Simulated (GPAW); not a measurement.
# TiSi (Cmmm) in GPAW: settings compared

One crystal, TiSi, is run at these levels: PBE+U, LDA+U; tasks: single point.

Program: GPAW 26.7.0. These are calculated values, not measurements. Logs are shortened: lines on timing, memory, paths and dates and some standing lists are left out, and cuts for length are marked. The log counts tension as positive stress, the text compression.

### Step 1. Starting point

Symmetry: Cmmm, No. 65, orthorhombic system. Conventional cell: a = 3.632 Å, b = 4.235 Å, c = 3.804 Å, α = 90.00°, β = 90.00°, γ = 90.00°. Ti (site symmetry mmm) is surrounded by 8 Si at 2.63 to 2.85 Å and 4 Ti at 2.79 Å. Si (site symmetry mmm) has 8 Ti at 2.63 to 2.85 Å and 4 Si at 2.79 Å as nearest neighbours.

The cell comes from a database or a generator and needn't be the stable form of this composition.

### Step 2. Single point, PBE+U

Contents of run.py:

```python
from ase.dft.bandgap import bandgap
from ase.io import write
from ase.spacegroup import crystal
from ase.units import GPa
from gpaw import GPAW, PW

# Ti 2b
# Si 2d
atoms = crystal(['Ti', 'Si'],
                basis=[[0.5, 0.0, 0.0],
                       [0.0, 0.0, 0.5]],
                spacegroup=65, setting=1,  # Cmmm
                cellpar=[3.632356, 4.235248, 3.803934, 90.0, 90.0, 90.0],
                primitive_cell=True)

calc = GPAW(mode=PW(500),
            xc='PBE',
            kpts={'size': (8, 8, 6), 'gamma': True},
            occupations={'name': 'fermi-dirac', 'width': 0.05},
            setups={'Ti': ':d,3.0'},
            nbands=18,
            maxiter=120,
            txt='gpaw.txt')
atoms.calc = calc
energy = atoms.get_potential_energy()
forces = atoms.get_forces()
stress = atoms.get_stress()
calc.write('gs.gpw')
write('result.traj', atoms)
print(f'Energy: {energy:.6f} eV')
print('Forces (eV/A):')
print(forces.round(4))
print('Stress (GPa):', (stress / GPa).round(3))
print('Fermi level:', round(calc.get_fermi_level(), 4), 'eV')
print(f'Gap: {bandgap(calc)[0]:.4f} eV, direct: {bandgap(calc, direct=True)[0]:.4f} eV')
```

Potentials or basis: GPAW PAW data sets (gpaw-data 1.2.1), pw.

Started as:

```sh
> OMP_NUM_THREADS=1 python run.py
```

gpaw.txt:

```text
__  _  _
 | _ |_)|_||  |
 |__||  | ||/\| - 26.7.0

Input parameters:
  mode=PW(ecut=500.0),
  kpts=MonkhorstPack(size=(8, 8, 6), gamma=True),
  maxiter=120,
  nbands=18,
  occupations=Occupations(name='fermi-dirac', width=0.05),
  setups={'Ti': ':d,3.0'},
  xc=XC(name='PBE')

Diagonalizing LCAO Hamiltonian
Converting LCAO to pw mode

       Si

           Ti

Atoms  # Å, Bohr magnetons
|   | symbol |        x |        y |        z |    initial magnetic moments |
|---|--------|----------|----------|----------|-----------------------------|
| 0 |     Ti | 1.816178 | 0.000000 | 0.000000 | ( 0.0000,  0.0000,  0.0000) |
| 1 |     Si | 0.000000 | 0.000000 | 1.901967 | ( 0.0000,  0.0000,  0.0000) |

Unit cell  # Å
| periodic |        x |         y |        z |  lengths |    angles |
|----------|----------|-----------|----------|----------|-----------|
|      yes | 1.816178 | -2.117624 | 0.000000 | 2.789773 | 90.000000 |
|      yes | 1.816178 |  2.117624 | 0.000000 | 2.789773 | 90.000000 |
|      yes | 0.000000 |  0.000000 | 3.803934 | 3.803934 | 98.763987 |

Number of symmetries: 8
Symmetry operations  # r_c * U_cc + t_c -> r_c
|   | kind |            matrix            |
|---|------|------------------------------|
| 0 |  E   |  1, 0, 0,  0, 1, 0,  0, 0, 1 |
| 1 |  σ   |  1, 0, 0,  0, 1, 0,  0, 0,-1 |
| 2 |  σ   |  0, 1, 0,  1, 0, 0,  0, 0, 1 |
| 3 |  C2  |  0, 1, 0,  1, 0, 0,  0, 0,-1 |
| 4 |  σ   |  0,-1, 0, -1, 0, 0,  0, 0, 1 |
| 5 |  C2  |  0,-1, 0, -1, 0, 0,  0, 0,-1 |
| 6 |  C2  | -1, 0, 0,  0,-1, 0,  0, 0, 1 |
| 7 |  i   | -1, 0, 0,  0,-1, 0,  0, 0,-1 |

BZ-sampling:
  Number of BZ points: 384
  Number of IBZ points: 84

  Monkhorst-Pack size: [8, 8, 6]
  Monkhorst-Pack shift: [0.0625, 0.0625, 0.08333333333333333]

K-points  # in reciprocal-cell coordinates
|     |                                coordinates |     weight |
|-----|--------------------------------------------|------------|
|   0 | (  0.00000000,   0.00000000,   0.00000000) | 0.00260417 |
|   1 | (  0.00000000,   0.00000000,   0.16666667) | 0.00520833 |
|   2 | (  0.00000000,   0.00000000,   0.33333333) | 0.00520833 |
|   3 | (  0.00000000,   0.00000000,   0.50000000) | 0.00260417 |
|   4 | (  0.12500000,  -0.12500000,   0.00000000) | 0.00520833 |
|   5 | (  0.12500000,  -0.12500000,   0.16666667) | 0.01041667 |
|   6 | (  0.12500000,  -0.12500000,   0.33333333) | 0.01041667 |
|   7 | (  0.12500000,  -0.12500000,   0.50000000) | 0.00520833 |
|   8 | (  0.12500000,   0.00000000,   0.00000000) | 0.01041667 |
|   9 | (  0.12500000,   0.00000000,   0.16666667) | 0.02083333 |
| ... |                                            |            |
|  83 | (  0.50000000,   0.50000000,   0.50000000) | 0.00260417 |

Plane wave coefficients: 758
Cutoff: 500.0 eV

Spin-components: 1 (collinear spins)
Bands:           18
Projectors:      11
Spin-degeneracy: 2
Datatype:        complex128

Parallelization:
  kpt:    1
  domain: 1
  band:   1

Density:
  Valence electrons: 16.0
  Components: 1
  Grid points: [15 15 20]
  Charge: 0.0  # |e|

Potential:
  Grid points: [15 15 20]

species:
  Ti:
    name:    Titanium
    Z:       22.0
    valence: 12
    core:    10
    charge:  0.0  # [|e|]
    Hubbard: {U: 3.0,  # eV
              l: 2,
              scale: True}
    compensation charges:
      type: gauss
      rc: 0.38  # [Å]
      lmax: 2
    cutoffs:
      filter: 2.23  # [Å]
      core: 1.02  # [Å]
    projectors
    | kind |    occ | energy [eV] | rcut [Å] |
    |------|--------|-------------|----------|
    |   3s |  2.000 |     -62.623 |    1.270 |
    |   4s |  2.000 |      -4.466 |    1.270 |
    |   3p |  6.000 |     -38.862 |    1.058 |
    |   4p |  0.000 |      -1.466 |    1.058 |
    |   3d |  2.000 |      -4.258 |    1.058 |
    |    d |        |      22.953 |    1.058 |

    Using partial waves for Ti as LCAO basis

  Si:
    name:    Silicon
    Z:       14.0
    valence: 4
    core:    10
    charge:  0.0  # [|e|]
    compensation charges:
      type: gauss
      rc: 0.33  # [Å]
      lmax: 2
    cutoffs:
      filter: 1.86  # [Å]
      core: 2.06  # [Å]
    projectors
    | kind |    occ | energy [eV] | rcut [Å] |
    |------|--------|-------------|----------|
    |   3s |  2.000 |     -10.812 |    1.058 |
    |   3p |  2.000 |      -4.081 |    1.058 |
    |    s |        |      16.399 |    1.058 |
    |    p |        |      23.130 |    1.058 |
    |    d |        |       0.000 |    1.058 |

    Using partial waves for Si as LCAO basis

Reference energy: -31110.358532  # eV

eigensolver:
  PPCG
  Converge bands: occupied
  niter=2

density mixing:
  MSR1-Mixer
  Pratt-step length: 0.05
  Maximum mixing coefficient: 0.75
  Old densities: 10
  SVD Regularization: 0.005
  Good broyden scale: 1.0
  Trust region scale: 1.0
  Backstep threshold: 4.0
  History deletion threshold: 6.0
  Fourier metric: weight=20.0, sigma=0.015

occupation numbers:
  Fermi-Dirac:
    width: 0.0500  # eV

poisson solver:
  ecut: 4000.0  # eV

xc functional:
  name: PBE with 2 nearest neighbor stencil

convergence criteria:
- Maximum [total energy] change in last 3 cyles: 0.0005 eV / valence electron
- Maximum integral of absolute [dens]ity change: 0.0001 electrons / valence electron
- Maximum integral of absolute [eigenst]ate change: 4e-08 eV^2 / valence electron
maximum number of iterations: 120

SCF iterations
|iter     | |      energy | eigst |  dens |
|---------|-|-------------|-------|-------|
|iter:   1| |  -10.938872 | +0.24 |       |
|iter:   2| |  -10.841746 | -2.62 | -1.12 |
|iter:   3| |  -10.628694 | -1.59 | -1.16 |
|iter:   4| |  -10.663775 | -2.63 | -1.64 |
|iter:   5| |  -10.679854 | -3.44 | -1.97 |
|iter:   6| |  -10.684454 | -3.72 | -2.33 |
|iter:   7| |  -10.684964c| -4.91 | -2.93 |
|iter:   8| |  -10.684998c| -5.99 | -3.49 |
|iter:   9| |  -10.685003c| -7.24 | -4.13c|
|iter:  10| |  -10.685004c| -7.58c| -4.70c|

Converged in 10 steps
Energy contributions relative to reference atoms: (reference = -31110.358532)

Energy contributions:
  Kinetic:          12.982938
  Coulomb:         -11.064908
  Zero:             -0.010080
  External:          0.000000
  Xc:              -12.587441
  Entropy:          -0.011026
  Spinorbit:         0.000000
  ----------------------------
  Free energy:     -10.690517
  Extrapolated:    -10.685004

dipole moment: (-7.899429, 0.000000, -12.119267)  # |e|*Ang

Fermi level: 10.108
Eigenvalues  # (at kpt = [0.000, 0.000, 0.000])
| band index |      eig [eV] | occ [0-2] |
|------------|---------------|-----------|
|          0 |       -47.423 |     2.000 |
|          1 |       -23.897 |     2.000 |
|          2 |       -23.339 |     2.000 |
|          3 |       -23.257 |     2.000 |
|          4 |        -1.786 |     2.000 |
|          5 |         7.708 |     2.000 |
[... 8 lines left out ...]
|         14 |        18.391 |     0.000 |
|         15 |        22.438 |     0.000 |
|        ... |               |           |
|         17 |        27.653 |     0.000 |

No gap
No difference between direct/indirect transitions

Forces  # eV/Ang
|       x |       y |       z |
|---------|---------|---------|
| 0.00000 | 0.00000 | 0.00000 |  # Ti   0
| 0.00000 | 0.00000 | 0.00000 |  # Si   1

Stress tensor  # eV/Ang^3
|         x |         y |         z |
|-----------|-----------|-----------|
| -0.030508 |  0.000000 |  0.000000 |
|  0.000000 | -0.020660 |  0.000000 |
|  0.000000 |  0.000000 | -0.035399 |

# Writing to gs.gpw (mode='')
```

Run time: 38 s. Hardware: 1 thread of Intel Xeon Platinum 8259CL at 2.50GHz (Skylake/Cascade Lake), shared host; peak memory 0.16 GiB.

What came out:

```yaml
Free_energy: -10.6905 eV
Pressure: 4.6 GPa
Band_gap_on_the_k_mesh: none (metal or under the smearing width)
```

Caveat: the cutoff is short for stress and forces, so pressures can be off by a GPa or more; U without spin polarisation on a metal has little footing; the U is typed as a test and isn't derived for this compound.

### Step 3. Single point, LDA+U

Contents of run.py:

```python
from ase.dft.bandgap import bandgap
from ase.io import read, write
from ase.units import GPa
from gpaw import GPAW, PW, setup_paths

setup_paths.insert(0, '.')

atoms = read('TiSi.cif')

calc = GPAW(mode=PW(450),
            xc='LDA',
            kpts={'size': (6, 5, 6), 'gamma': True},
            occupations={'name': 'fermi-dirac', 'width': 0.05},
            setups={'Si': 'jth', 'Ti': 'jth:d,4.0'},
            nbands=-15,
            maxiter=120,
            txt='gpaw.txt')
atoms.calc = calc
energy = atoms.get_potential_energy()
forces = atoms.get_forces()
stress = atoms.get_stress()
calc.write('gs.gpw')
write('result.traj', atoms)
print(f'Energy: {energy:.6f} eV')
print('Forces (eV/A):')
print(forces.round(4))
print('Stress (GPa):', (stress / GPa).round(3))
print('Fermi level:', round(calc.get_fermi_level(), 4), 'eV')
print(f'Gap: {bandgap(calc)[0]:.4f} eV, direct: {bandgap(calc, direct=True)[0]:.4f} eV')
```

Contents of TiSi.cif:

```cif
data_TiSi
_cell_length_a 3.63235600
_cell_length_b 4.23524800
_cell_length_c 3.80393400
_cell_angle_alpha 90.00000000
_cell_angle_beta 90.00000000
_cell_angle_gamma 90.00000000
_space_group_name_H-M_alt 'Cmmm'
_space_group_name_Hall '-C 2 2'
_space_group_IT_number 65
loop_
_space_group_symop_operation_xyz
'x,y,z'
'-x,-y,-z'
'-x,-y,z'
'x,y,-z'
'x,-y,-z'
'-x,y,z'
'-x,y,-z'
'x,-y,z'
'x+1/2,y+1/2,z'
'-x+1/2,-y+1/2,-z'
'-x+1/2,-y+1/2,z'
'x+1/2,y+1/2,-z'
'x+1/2,-y+1/2,-z'
'-x+1/2,y+1/2,z'
'-x+1/2,y+1/2,-z'
'x+1/2,-y+1/2,z'
loop_
_atom_site_label
_atom_site_type_symbol
_atom_site_symmetry_multiplicity
_atom_site_Wyckoff_symbol
_atom_site_fract_x
_atom_site_fract_y
_atom_site_fract_z
_atom_site_occupancy
Ti1 Ti 2 b 0.5000000000 0.0000000000 0.0000000000 1
Si1 Si 2 d 0.0000000000 0.0000000000 0.5000000000 1
```

Potentials or basis: JTH PAW 2.0, LDA, pw.

Started as:

```sh
> OMP_NUM_THREADS=1 python run.py
```

Run time: 52 s. Hardware: 1 thread of Arm Neoverse V2, shared host; peak memory 0.19 GiB.

The run converged. Its results:

```yaml
Free_energy: -24.4481 eV
Pressure: -0.1 GPa
Band_gap_on_the_k_mesh: none (metal or under the smearing width)
```

Stress tensor (GPa, compression positive):
```
-0.17  0.00  0.00
 0.00 -1.33  0.00
 0.00  0.00  1.19
```

Levels at points of the mesh, in eV from the Fermi level:
| k point | band 12 | band 13 | band 14 | band 15 | band 16 | band 17 | band 18 | band 19 | band 20 | band 21 |
| --- | --- | --- | --- | --- | --- | --- | --- | --- | --- | --- |
| (0.00, 0.00, 0.00) | -2.30 | -1.97 | -1.85 | -1.66 | -1.09 | -0.29 | 0.07 | 2.17 | 2.99 | 3.06 |
| (0.00, 0.00, 0.50) | -3.46 | -3.29 | -3.29 | -1.73 | 0.94 | 0.94 | 2.35 | 2.40 | 2.48 | 2.59 |
| (0.50, 0.00, 0.00) | -2.57 | -2.30 | -2.30 | -2.13 | -2.13 | 1.33 | 1.33 | 1.85 | 1.85 | 2.61 |
| (0.50, 0.00, 0.50) | -4.05 | -2.33 | -2.33 | -0.78 | -0.78 | -0.41 | -0.41 | 1.67 | 1.67 | 3.00 |

Caveat: the cutoff is short for stress and forces, so pressures can be off by a GPa or more; the program truncates these outside data sets; U without spin polarisation on a metal has little footing; the U is typed as a test and isn't derived for this compound.
